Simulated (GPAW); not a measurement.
# Al (Fm-3m) in GPAW: settings compared, part 2 of 2

GPAW 26.7.0. The steps go on from the part before.

## (3) Equation of state, rSCAN+D3(BJ)

run.py reads:

```python
from ase.calculators.mixing import SumCalculator
from ase.eos import EquationOfState
from ase.io import Trajectory, read
from ase.units import GPa
from dftd3.ase import DFTD3
from gpaw import GPAW, PW

atoms = read('Al.cif')

traj = Trajectory('eos.traj', 'w')
volumes, energies = [], []
for x in [0.94, 0.96, 0.98, 1.0, 1.02, 1.04, 1.06]:
    a = atoms.copy()
    a.set_cell(atoms.cell * x**(1 / 3), scale_atoms=True)
    calc = GPAW(mode=PW(600),
                xc='MGGA_X_RSCAN+MGGA_C_RSCAN',
                kpts={'size': (11, 11, 11), 'gamma': True},
                occupations={'name': 'fermi-dirac', 'width': 0.05},
                nbands=7,
                convergence={'density': 1e-05, 'energy': 1e-05},
                maxiter=150,
                txt=f'eos-{x:.2f}.txt')
    a.calc = SumCalculator([calc, DFTD3(method='rscan', damping='d3bj')])
    energies.append(a.get_potential_energy())
    volumes.append(a.get_volume())
    p = -a.get_stress()[:3].mean() / GPa
    calc.write(f'eos-{x:.2f}.gpw')
    traj.write(a)
    print(f'{x:.2f} {volumes[-1]:10.4f} A^3 {energies[-1]:14.6f} eV {p:9.3f} GPa', flush=True)

v0, e0, B = EquationOfState(volumes, energies, eos='birchmurnaghan').fit()
print(f'V0 = {v0:.4f} A^3, E0 = {e0:.6f} eV, B0 = {B / GPa:.2f} GPa')
```

Al.cif reads:

```cif
data_Al
_cell_length_a 2.86350669
_cell_length_b 2.86350669
_cell_length_c 2.86350669
_cell_angle_alpha 60.00000000
_cell_angle_beta 60.00000000
_cell_angle_gamma 60.00000000
_space_group_name_H-M_alt 'P1'
_space_group_name_Hall 'P 1'
_space_group_IT_number 1
loop_
_space_group_symop_operation_xyz
'x,y,z'
loop_
_atom_site_label
_atom_site_type_symbol
_atom_site_symmetry_multiplicity
_atom_site_Wyckoff_symbol
_atom_site_fract_x
_atom_site_fract_y
_atom_site_fract_z
_atom_site_occupancy
Al1 Al 1 a 0.0000000000 0.0000000000 0.0000000000 1
```

Potentials or basis: GPAW PAW data sets (gpaw-data 1.2.1), pw.

Started as:

```
> OMP_NUM_THREADS=1 python run.py
```

It converged, with:

* Equilibrium volume: 15.66 Å³/atom (rough: see the caveat)
* Bulk modulus: 92 GPa (rough)

Energy against volume, from the lowest point:
```csv
volume (Å³/atom),energy (meV/atom)
15.607,0.00
15.939,1.36
16.271,6.39
16.603,14.71
16.935,25.98
17.267,39.89
17.599,56.16
```

Caveat: the minimum lies near or beyond the end of the volumes run; the PAW data sets were made with another functional, which shifts forces and pressure a little.

## (4) Equation of state, revPBE+D3

Changes to run.py since step 3:

```diff
@@ -15,3 +15,3 @@
     calc = GPAW(mode=PW(600),
-                xc='MGGA_X_RSCAN+MGGA_C_RSCAN',
+                xc='revPBE',
                 kpts={'size': (11, 11, 11), 'gamma': True},
@@ -22,3 +22,3 @@
                 txt=f'eos-{x:.2f}.txt')
-    a.calc = SumCalculator([calc, DFTD3(method='rscan', damping='d3bj')])
+    a.calc = SumCalculator([calc, DFTD3(method='revpbe', damping='d3zero')])
     energies.append(a.get_potential_energy())
```

Al.cif is that of step 3.

Potentials or basis: the program's PAW data sets (release 1.2.1) made for this functional, pw.

Started as:

```
> OMP_NUM_THREADS=1 python run.py
```

The run converged. Its results:

* Equilibrium volume: 16.02 Å³/atom
* Bulk modulus: 87 GPa
* Pressure derivative of the bulk modulus: 4.6

Energy against volume, from the lowest point:
```
volume (Å³/atom)  energy (meV/atom)
          15.607               2.94
          15.939               0.00
          16.271               0.90
          16.603               5.23
          16.935              12.61
          17.267              22.70
          17.599              35.21
```

## (5) Band structure, r2SCAN

run.py reads:

```python
from ase.dft.bandgap import bandgap
from ase.io import read, write
from ase.units import GPa
from gpaw import GPAW, PW

atoms = read('Al.cif')

calc = GPAW(mode=PW(600),
            xc='MGGA_X_R2SCAN+MGGA_C_R2SCAN',
            kpts={'size': (11, 11, 11), 'gamma': True},
            occupations={'name': 'fermi-dirac', 'width': 0.05},
            nbands=7,
            convergence={'density': 1e-05, 'energy': 1e-05},
            maxiter=150,
            txt='gpaw.txt')
atoms.calc = calc
energy = atoms.get_potential_energy()
forces = atoms.get_forces()
stress = atoms.get_stress()
calc.write('gs.gpw')
write('result.traj', atoms)
print(f'Energy: {energy:.6f} eV')
print('Forces (eV/A):')
print(forces.round(4))
print('Stress (GPa):', (stress / GPa).round(3))
print('Fermi level:', round(calc.get_fermi_level(), 4), 'eV')
print(f'Gap: {bandgap(calc)[0]:.4f} eV, direct: {bandgap(calc, direct=True)[0]:.4f} eV')

path = atoms.cell.bandpath('GXWKGLUWLK,UX', npoints=60, eps=1e-4)
bs_calc = calc.fixed_density(kpts=path, symmetry='off', nbands=13,
                             convergence={'bands': 'CBM+6.0', 'eigenstates': 1e-6}, txt='bands.txt')
bs = bs_calc.band_structure()
bs.write('bs.json')
print(f'Gap on the path: {bandgap(bs_calc)[0]:.4f} eV')
```

Al.cif is that of step 4.

Potentials or basis: GPAW PAW data sets (gpaw-data 1.2.1), pw.

Started as:

```
> OMP_NUM_THREADS=1 python run.py
```

gpaw.txt:

```text
__  _  _
 | _ |_)|_||  |
 |__||  | ||/\| - 26.7.0

Input parameters:
  mode=PW(ecut=600.0),
  convergence={'density': 1e-05, 'energy': 1e-05},
  kpts=MonkhorstPack(size=(11, 11, 11), gamma=True),
  maxiter=150,
  nbands=7,
  occupations=Occupations(name='fermi-dirac', width=0.05),
  xc=XC(name='MGGA_X_R2SCAN+MGGA_C_R2SCAN')

Diagonalizing LCAO Hamiltonian
Converting LCAO to pw mode

       Al

Atoms  # Å, Bohr magnetons
|   | symbol |        x |        y |        z |    initial magnetic moments |
|---|--------|----------|----------|----------|-----------------------------|
| 0 |     Al | 0.000000 | 0.000000 | 0.000000 | ( 0.0000,  0.0000,  0.0000) |

Unit cell  # Å
| periodic |        x |        y |        z |  lengths |    angles |
|----------|----------|----------|----------|----------|-----------|
|      yes | 2.863507 | 0.000000 | 0.000000 | 2.863507 | 60.000000 |
|      yes | 1.431753 | 2.479870 | 0.000000 | 2.863507 | 60.000000 |
|      yes | 1.431753 | 0.826623 | 2.338043 | 2.863507 | 60.000000 |

[... 169 lines left out ...]
|iter:   8| |   -6.638936 | -5.82 | -2.48 |
|iter:   9| |   -6.638936c| -7.95c| -3.88 |
|iter:  10| |   -6.638935c| -9.03c| -4.28 |
|iter:  11| |   -6.638935c| -9.65c| -5.53c|

Converged in 11 steps
Energy contributions relative to reference atoms: (reference = -6603.423265)

Energy contributions:
  Kinetic:           0.433454
  Coulomb:           1.228284
  Zero:             -0.012300
  External:          0.000000
  Xc:               -8.286461
  Entropy:          -0.003823
  Spinorbit:         0.000000
  ----------------------------
  Free energy:      -6.640847
  Extrapolated:     -6.638935

dipole moment: (-9.798869, -5.657379, -4.000371)  # |e|*Ang

Fermi level: 7.120
Eigenvalues  # (at kpt = [0.000, 0.000, 0.000])
| band index |      eig [eV] | occ [0-2] |
|------------|---------------|-----------|
|          0 |        -4.692 |     2.000 |
|          1 |        20.488 |     0.000 |
|          2 |        20.488 |     0.000 |
|          3 |        20.488 |     0.000 |
|          4 |        22.259 |     0.000 |
|          5 |        22.259 |     0.000 |
|          6 |        22.259 |     0.000 |

No gap
No difference between direct/indirect transitions

Forces  # eV/Ang
|       x |       y |       z |
|---------|---------|---------|
| 0.00000 | 0.00000 | 0.00000 |  # Al   0

Stress tensor  # eV/Ang^3
|         x |         y |         z |
|-----------|-----------|-----------|
|  0.020570 | -0.000000 | -0.000000 |
|  0.000000 |  0.020570 | -0.000000 |
| -0.000000 | -0.000000 |  0.020570 |

# Writing to gs.gpw (mode='')
```

stdout:

```text
Energy: -6.638935 eV
Forces (eV/A):
[[0. 0. 0.]]
Stress (GPa): [ 3.296  3.296  3.296 -0.    -0.    -0.   ]
Fermi level: 7.1205 eV
Gap: 0.0000 eV, direct: 0.0000 eV
Gap on the path: 0.0000 eV
```

bands.txt:

```text
Diagonalizing LCAO Hamiltonian
Converting LCAO to pw mode
convergence criteria:
- Maximum integral of absolute [eigenst]ate change: 1e-06 eV^2 / valence electron
maximum number of iterations: 150

SCF iterations
|iter     | |      energy | eigst |  dens |
|---------|-|-------------|-------|-------|
[... 64 lines left out ...]
         [0.42857143, 0.42857143, 0.64285714],
         [0.41071429, 0.41071429, 0.67857143],
         [0.39285714, 0.39285714, 0.71428571],
         [0.375     , 0.375     , 0.75      ],
         [0.625     , 0.25      , 0.625     ],
         [0.59375   , 0.1875    , 0.59375   ],
         [0.5625    , 0.125     , 0.5625    ],
         [0.53125   , 0.0625    , 0.53125   ],
         [0.5       , 0.        , 0.5       ]])),
  maxiter=150,
  nbands=13,
  occupations=Occupations(name='fermi-dirac', width=0.05),
  symmetry=Symmetry(point_group=False, time_reversal=False),
  xc=XC(name='MGGA_X_R2SCAN+MGGA_C_R2SCAN')
```

Results:

```
Free energy             : -6.6408 eV
Pressure                : -3.3 GPa
Band gap along the path : none (metal or under the smearing width)
```

Levels at the corners of the path, in eV from the Fermi level:
| point | band 1 | band 2 | band 3 | band 4 | band 5 |
| --- | --- | --- | --- | --- | --- |
| Γ | -11.81 | 13.37 | 13.37 | 13.37 | 15.14 |
| X | -3.16 | -1.65 | 5.50 | 5.97 | 5.97 |
| W | -0.94 | -0.94 | 0.05 | 1.47 | 16.83 |
| K | -2.05 | -1.52 | -0.28 | 7.01 | 8.78 |
| Γ | -11.81 | 13.37 | 13.37 | 13.37 | 15.14 |
| L | -4.99 | -4.53 | 12.11 | 12.11 | 12.25 |
| U | -2.05 | -1.52 | -0.28 | 7.01 | 8.78 |
| W | -0.94 | -0.94 | 0.05 | 1.47 | 16.83 |
| L | -4.99 | -4.53 | 12.11 | 12.11 | 12.25 |
| K | -2.05 | -1.52 | -0.28 | 7.01 | 8.78 |
| U | -2.05 | -1.52 | -0.28 | 7.01 | 8.78 |
| X | -3.16 | -1.65 | 5.50 | 5.97 | 5.97 |

Caveat: the PAW data sets were made with another functional, which shifts forces and pressure a little.

## (6) The runs side by side

```tsv
task	level	potentials or basis	eigensolver	band path	band points	V0 of scaled cells (Å³/atom)	B0 (GPa)
equation of state	BLYP	PAW data sets generated in the run's folder for this functional, pw	davidson	-	-	17.38	59
equation of state	rSCAN+D3(BJ)	GPAW PAW data sets (gpaw-data 1.2.1), pw	-	-	-	-	-
equation of state	revPBE+D3	the program's PAW data sets (release 1.2.1) made for this functional, pw	-	-	-	16.02	87
band structure	r2SCAN	GPAW PAW data sets (gpaw-data 1.2.1), pw	-	GXWKGLUWLK,UX	60	-	-
```

Alike in all rows: no spin polarisation; cell as given; k mesh 11 × 11 × 11; cutoff (eV) 600; smearing fermi-dirac 0.05 eV.

Caveats: the PAW data sets were made with another functional, which shifts forces and pressure a little (some runs); the minimum lies near or beyond the end of the volumes run (some runs).

Absolute energies hang on the potentials; compare differences alone.

## (7) How close it comes

Step 2. Measured bulk modulus of Al: 76.9 GPa (quoted in “The interpretation of polycrystalline coherent inelastic neutron scattering from aluminium”, 2013, pmc:3831299). This calculation gives 59 GPa (-23.5 %). The fit is for a static lattice scaled at fixed shape and fixed fractional positions. The cell as given is a measured one (16.60 Å³/atom); BLYP puts the equilibrium volume +4.7 % from it, thermal expansion not counted.

Step 4. Against the measured bulk modulus of Al, 76.9 GPa (quoted in “The interpretation of polycrystalline coherent inelastic neutron scattering from aluminium”, 2013, pmc:3831299), the calculated 87 GPa is off by +13.0 %. The fit is for a static lattice scaled at fixed shape and fixed fractional positions. The cell as given is a measured one (16.60 Å³/atom); revPBE+D3 puts the equilibrium volume -3.5 % from it, thermal expansion not counted.
